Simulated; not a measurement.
# FeO2 (R-3m): settings compared, part 2 of 3

The steps go on from the part before.

**3. Phonons, PBE, collinear spin, ferromagnetic start**

input.yaml reads:

```yaml
crystal:
  lattice:
    - [1.4958539147, 0.8636316603, 4.9211385085]
    - [-1.4958539147, 0.8636316603, 4.9211385085]
    - [0.0, -1.7272633207, 4.9211385085]
  atoms:
    - { symbol: Fe, position: [0.5, 0.5, 0.5], spin: 3.0 }
    - { symbol: O, position: [0.232084, 0.232084, 0.232084] }
    - { symbol: O, position: [0.767916, 0.767916, 0.767916] }
hamiltonian:
  xc: pbe
  pseudopotentials: { kind: paw }
magnetization:
  spin_polarized: true
kpoints:
  mp_grid: { grid: [7, 7, 7] }
scf:
  occupations: { method: fermi_dirac, width: 0.05 }
phonons:
  method: dfpt
```

Potentials or basis: built-in PAW.

Run with:

```sh
$ dft run input.yaml --threads 2 --pin off --max-ram 5632MiB --backend cpu --events-out ev --progress --plain --runs-dir out
```

Log:

```text
Warning: RAYON_NUM_THREADS=2 ignored (pool sized by the plan → 2); use --threads N
Engine: dft, x86_64-unknown-linux-gnu
Pseudopotentials: kind: paw
Pseudopotential: Fe, paw, valence charge 16, recommended cutoff 420 eV (normal), Fe.paw
Pseudopotential: O, paw, valence charge 6, recommended cutoff 420 eV (normal), O.paw
Functional definition: PBE
  parameter kappa = 0.804
  parameter beta = 0.06672455060314922
  exchange = pbe_x(kappa = kappa, mu = beta*pi^2/3)
  correlation = pbe_c(beta = beta)
Crystal: 3 atoms, lattice volume = 38.145 Å³
Basis set: ecut = 420 eV, 707 PW (Γ), exchange–correlation on 72×72×72 points (8 copies of the dense FFT grid, shifted against one another)
Bands: 20, of which v1, the nominal top of the filled ones, is band 14 counted from 1 (13 counted from 0)
Symmetry: 12 space group operations
Space group: R-3m (ITA 166), of the structure as read, at distance tolerance 3.4e-5 Å
Magnetic group: BNS 166.97 (UNI 1327), of the structure as read, at distance tolerance 3.4e-5 Å
k-points: 44 of 343
Non-local potential: Fe, projectors of the file, l = 0: 3, l = 1: 2, l = 2: 3, l = 3: 1
Non-local potential: O, projectors of the file, l = 0: 2, l = 1: 2, l = 2: 1
PAW form: soft (Blöchl's): semilocal exchange-correlation on the pseudo side does not see the compensation charge
PAW one-centre angular grid: Fe, 590 points (default); XC on 64 Gauss nodes
PAW one-centre angular grid: O, 110 points (default); XC on 64 Gauss nodes
Initial density: superposition of atomic densities (chi_scale 0.1, normalization cell, long waves kept (reshape's long-wave potential 0.18 eV rms))
Starting moments: Σ|m| = 3 μB on 1 of 3 sites
Initial wavefunctions: pseudopotential atomic-orbital guess
Functional: x = pbe(κ = 0.804, μ = 0.2195149727645171), c = pbe(β = 0.06672455060314922)
SCF 1 converged in 12 iterations: F = -5613.452132 eV  dr2 = 7.48e-9
[... 15 lines left out ...]
SCF iter   7: F=—  HF=-5613.452132 eV  |F-HF|=—  |Δ(HF+E_count)|=  9.09e-13  Δρ=3.05e-7 (↑2.47e-7 ↓3.05e-7)  dr2=8.77e-11  dr2_m=6.73e-12  M=2.000 μB ∫|m|=2.054 μB  β_m=0.80  ethr=1.00e-12  ⟨swp⟩=1.0  Hψ=4000  notcnv=0
SCF iter   8: F=—  HF=-5613.452132 eV  |F-HF|=—  |Δ(HF+E_count)|=  1.36e-11  Δρ=2.06e-7 (↑1.67e-7 ↓2.06e-7)  dr2=3.79e-11  dr2_m=3.20e-12  M=2.000 μB ∫|m|=2.054 μB  β_m=0.90  ethr=1.00e-12  ⟨swp⟩=1.0  Hψ=4000  notcnv=0
SCF iter   9: F=—  HF=-5613.452132 eV  |F-HF|=—  |Δ(HF+E_count)|=  6.37e-12  Δρ=1.09e-7 (↑8.02e-8 ↓1.09e-7)  dr2=1.01e-11  dr2_m=8.62e-13  M=2.000 μB ∫|m|=2.054 μB  β_m=0.95  ethr=1.00e-12  ⟨swp⟩=1.0  Hψ=4000  notcnv=0
SCF iter  10: F=-5613.452132 eV  HF=-5613.452132 eV  |F-HF|=9.09e-13  |Δ(HF+E_count)|=  5.46e-12  Δρ=2.34e-8 (↑1.23e-8 ↓2.34e-8)  dr2=1.19e-13  dr2_m=4.18e-14  M=2.000 μB ∫|m|=2.054 μB  ethr=1.00e-12  ⟨swp⟩=4.2  Hψ=15896  notcnv=0
SCF 2 converged in 10 iterations: F = -5613.452132 eV  dr2 = 1.19e-13
DFPT response loops at Γ: preconditioner auto → none (partly filled bands, converged f_vac=0.233); β = 0.30; Broyden in place of MSR1
SCF converged after 10 iterations
Magnetization: 2.0000 μB (15.0000 up, 13.0000 down)
Absolute magnetization: 2.0556 μB (∫|ρ↑−ρ↓|, with the PAW one-centre terms)
Spin contamination: 0.0332 ħ² per cell (⟨S²⟩ above its minimum at these occupations)
Per-site moments (μB) at R_I (Å): [(1.7590148896234932, 0.8163098722788308), (0.03216384429155904, 0.8163098722788312), (0.03216384429155904, 0.8163098722788308)]
Free energy (F): -5613.452132 eV
Harris-Foulkes:  -5613.452132 eV  (|F-HF|=9.09e-13)
Internal energy: -5613.418571 eV  (E = F + TS)
E sigma→0 (E₀):  -5613.435351 eV
Entropy (-TS):   -0.033561 eV (-11.187 meV/atom)
Fermi energy:    5.837857 eV
--- Per-component energies (eV) ---
  E_band       = -462.541206
  E_kinetic    = 684.709457
  E_local      = -4506.743254  (includes V_loc(G=0)·N_el)
  E_nonlocal   = 311.868900
  E_hartree    = 1870.958366
  E_xc         = -261.253053
  E_vxc        = -334.415572  (∫ρ·V_xc dr)
  E_paw        = -1676.075581  (= ΣΔE_a)
  E_vpaw       = -359.883077  (= ΣTr[D̂ρ^β])
  E_aug_tail   = 0.005607  (compensation charges beyond the density's cutoff)
  E_ewald      = -2036.889013
  E_smearing   = -0.033561  (= −TS)
  E_closure    = 0.000000  (closes the sum)
  Σ components = -5613.452132   (vs F -5613.452132, Δ=0.00e0)
--- Band table (eV; the first three rows and the last of 200) ---
  k-point 0 ↑: bands = ["-83.4059", "-49.4748", "-49.4748", "-49.2015", "-13.3762", "-11.5145", "0.1229", "0.2517", "0.2517", "3.2116", "3.2116", "4.1179", "4.1179", "4.3677", "4.8546", "7.4419", "7.4419", "11.6446", "15.1731", "18.4469"]
  k-point 1 ↑: bands = ["-83.4049", "-49.4853", "-49.4773", "-49.1999", "-13.1785", "-11.5542", "0.1966", "0.3876", "0.4168", "2.5429", "2.8174", "3.8904", "4.3486", "4.5699", "4.9094", "6.9479", "7.3377", "12.4949", "15.9467", "18.5422"]
  k-point 2 ↑: bands = ["-83.4028", "-49.5088", "-49.4829", "-49.1964", "-12.6865", "-11.6627", "0.0963", "0.7876", "0.9063", "1.5255", "2.4173", "3.7415", "4.2504", "4.3913", "4.7252", "6.4096", "7.2590", "14.3515", "17.3618", "18.7148"]
  k-point 99 ↓: bands = ["-81.2337", "-47.3583", "-47.3491", "-47.0914", "-13.0484", "-11.5762", "0.7142", "1.0378", "1.4023", "3.1792", "3.6297", "4.0283", "5.5870", "5.7146", "6.7417", "7.8645", "8.2242", "14.4096", "14.6277", "19.0939"]
--- Phonons (Γ-DFPT): 4 representative perturbations + reference, on 100 of 343 k-points (Σ response iterations 13) ---
  k mesh reduced under 2 symmetry operations, with k and −k counted as one. Each operation leaves every solved perturbation unchanged. A smaller set is not used because it would not reduce the number of displacements times k-points to solve
  ASR residual: 9.888e-4 → 0.000e0 eV/Å²; symmetrization residual: 1.284e-5 eV/Å²
  ASR residual per site (eV/Å²): 9.89e-4 7.23e-5 7.23e-5
  Γ frequencies (cm⁻¹): 0.00 0.00 0.00 146.68 146.68 295.36 295.36 422.49 485.62
  non-analytic LO–TO correction: not included (Born effective charges unavailable; polar crystals: no LO–TO splitting at Γ)
```

second_order_force_constants.tsv:

```text
# format = dft-second-order-force-constants/2
# a1_ang = 1.4958539147112002e0 8.636316603102003e-1 4.921138508502925e0
[... 41 lines left out ...]
2	0	0	0	0	0	-8.046832864524662e-1	8.628166150854817e-31	5.024275708865572e-24	5.752110767236533e-32	-8.04683286452466e-1	2.71464731460328e-11	3.9096205198173855e-24	2.7146473146026915e-11	-8.820847822862218e0
2	1	0	0	0	1	-2.163991341983343e0	-4.108650548026103e-31	-7.394677217997772e-25	3.944304526105058e-31	-2.163991341983343e0	-4.4819842821688726e-12	3.7518746724840962e-25	-4.4819842821629886e-12	-8.405582871133959e-1
2	2	0	0	0	2	2.968674628435809e0	-4.519515602828714e-31	-4.284807987065795e-24	-4.519515602828711e-31	2.968674628435809e0	-2.2664488863863926e-11	-4.2848079870657954e-24	-2.2664488863863926e-11	9.661406109975614e0
```

It took 1.8 min on 2 threads of Intel Xeon at 2.50GHz (Skylake/Cascade Lake), shared host; peak memory 0.75 GiB.

What came out:

```yaml
Free_energy: -5613.4521 eV
Band_gap_on_the_k_mesh: none (metal or under the smearing width)
Net_moment: 2.00 μB per cell
Absolute_moment: 2.06 μB per cell
Site_moments: Fe +1.76; O +0.03 μB
Highest_phonon_frequency_at_Γ: 486 cm⁻¹
```

Phonon frequencies in cm⁻¹ (negative: imaginary):
```csv
q point,frequencies
"(0.000, 0.000, 0.000)",0 0 0 147 147 295 295 422 486
```

Caveat: a cell with one magnetic atom can't hold antiferromagnetic order, which such compounds often take; semilocal functionals often make such compounds metallic where correlation or magnetic order opens a gap, which also shifts bond lengths.

**4. Band structure, revPBE, collinear spin, ferromagnetic start**

Changes to input.yaml since step 3:

```diff
@@ -10,3 +10,3 @@
 hamiltonian:
-  xc: pbe
+  xc: revpbe
   pseudopotentials: { kind: paw }
@@ -15,6 +15,17 @@
 kpoints:
-  mp_grid: { grid: [7, 7, 7] }
+  mp_grid: { grid: [10, 10, 10] }
+  band_path:
+    path:
+      - [[0.0, 0.0, 0.0], [0.5, 0.0, 0.0], [0.5, 0.1871988283, -0.1871988283]]
+      - [[0.8128011717, 0.5, 0.1871988283], [0.5, 0.5, 0.5], [0.0, 0.0, 0.0], [0.3435994141, 0.0, -0.3435994141]]
+      - [[0.6564005859, 0.3435994141, 0.0], [0.5, 0.5, 0.0], [0.6564005859, 0.6564005859, 0.1871988283], [0.5, 0.5, 0.5]]
+      - [[0.5, 0.0, 0.0], [0.8128011717, 0.3435994141, 0.3435994141]]
+    npoints: 14
 scf:
   occupations: { method: fermi_dirac, width: 0.05 }
-phonons:
-  method: dfpt
+  n_extra_bands: 7
+output:
+  forces: true
+  stress: true
+  eigenvalues: true
+  fatbands: true
```

Run with:

```sh
$ dft run input.yaml --threads 2 --pin off --max-ram 5632MiB --backend cpu --events-out ev --progress --plain --runs-dir out
```

It took 28 s on 2 threads of Intel Xeon at 2.50GHz (Skylake/Cascade Lake), shared host; peak memory 0.45 GiB.

It converged, with:

```yaml
Free_energy: -5619.4984 eV
Pressure: -16.3 GPa
Largest_force: 1.122 eV/Å
Band_gap_on_the_k_mesh: none (metal or under the smearing width)
Net_moment: 2.00 μB per cell
Absolute_moment: 2.06 μB per cell
Site_moments: Fe +1.76; O +0.03 μB
```

Forces on the atoms (eV/Å):
```
Fe   0.000  0.000  0.000
O    0.000  0.000 -1.122
O    0.000  0.000  1.122
```

Stress tensor (GPa, compression positive):
```
-20.71   0.00   0.00
  0.00 -20.71   0.00
  0.00   0.00  -7.61
```

Levels at the corners of the path, in eV from the Fermi level:
Spin up:
| point | band 13 | band 14 | band 15 | band 16 | band 17 | band 18 |
| --- | --- | --- | --- | --- | --- | --- |
| Γ | -1.77 | -1.51 | -0.95 | 1.56 | 1.56 | 5.96 |
| L | -2.37 | -2.16 | -1.69 | 0.75 | 1.46 | 11.21 |
| B1 | -2.37 | -1.64 | -1.46 | 0.84 | 0.94 | 12.52 |
| B | -2.37 | -1.64 | -1.46 | 0.84 | 0.94 | 12.52 |
| Z | -1.79 | -1.79 | -0.83 | 1.58 | 1.58 | 7.68 |
| Γ | -1.77 | -1.51 | -0.95 | 1.56 | 1.56 | 5.96 |
| X | -2.38 | -1.58 | -1.51 | 0.86 | 0.92 | 12.49 |
| Q | -2.38 | -1.58 | -1.51 | 0.86 | 0.92 | 12.49 |
| F | -2.19 | -2.18 | -1.76 | 0.90 | 1.51 | 10.32 |
| P1 | -2.28 | -2.12 | -1.71 | 0.83 | 1.50 | 10.58 |
| Z | -1.79 | -1.79 | -0.83 | 1.58 | 1.58 | 7.68 |
| L | -2.37 | -2.16 | -1.69 | 0.75 | 1.46 | 11.21 |
| P | -2.28 | -2.12 | -1.71 | 0.83 | 1.50 | 10.58 |
Spin down:
```tsv
point	band 10	band 11	band 12	band 13	band 14	band 15	band 16	band 17	band 18	band 19
Γ	-1.75	-1.75	-1.37	-0.46	-0.46	0.81	2.45	2.45	6.20	9.71
L	-3.38	-3.08	-2.23	-0.19	-0.05	0.27	1.77	2.35	11.34	11.91
B1	-3.27	-3.00	-2.68	-0.26	0.34	0.46	1.77	1.87	12.67	13.00
B	-3.27	-3.00	-2.68	-0.26	0.34	0.46	1.77	1.87	12.67	13.00
Z	-2.20	-1.77	-1.77	-0.46	-0.46	0.84	2.46	2.46	8.05	8.33
Γ	-1.75	-1.75	-1.37	-0.46	-0.46	0.81	2.45	2.45	6.20	9.71
X	-3.19	-3.01	-2.77	-0.26	0.38	0.44	1.79	1.85	12.82	12.88
Q	-3.19	-3.01	-2.77	-0.26	0.38	0.44	1.79	1.85	12.82	12.88
F	-3.14	-3.09	-2.06	-0.25	-0.05	0.26	1.87	2.38	10.51	11.68
P1	-3.13	-3.12	-2.08	-0.22	-0.04	0.26	1.81	2.37	10.79	11.53
Z	-2.20	-1.77	-1.77	-0.46	-0.46	0.84	2.46	2.46	8.05	8.33
L	-3.38	-3.08	-2.23	-0.19	-0.05	0.27	1.77	2.35	11.34	11.91
P	-3.13	-3.12	-2.08	-0.22	-0.04	0.26	1.81	2.37	10.79	11.53
```

Caveat: so large a pressure means that the cell lies far from this level's equilibrium, or that cutoff or potentials fall short; the pressure holds a Pulay correction of +0.6 GPa for the finite cutoff; a cell with one magnetic atom can't hold antiferromagnetic order, which such compounds often take; semilocal functionals often make such compounds metallic where correlation or magnetic order opens a gap, which also shifts bond lengths; the PAW data sets come from PBE, with cores solved anew for the run's functional, which leaves a small shift of forces and pressure; forces of over 1 eV/Å show positions far from the minimum, so gaps and moduli don't describe the material at rest. With open d or f shells a metallic result of revPBE can be an artefact of self-interaction; +U or a hybrid may open a gap.

(Part 2 of 3 ends here.)
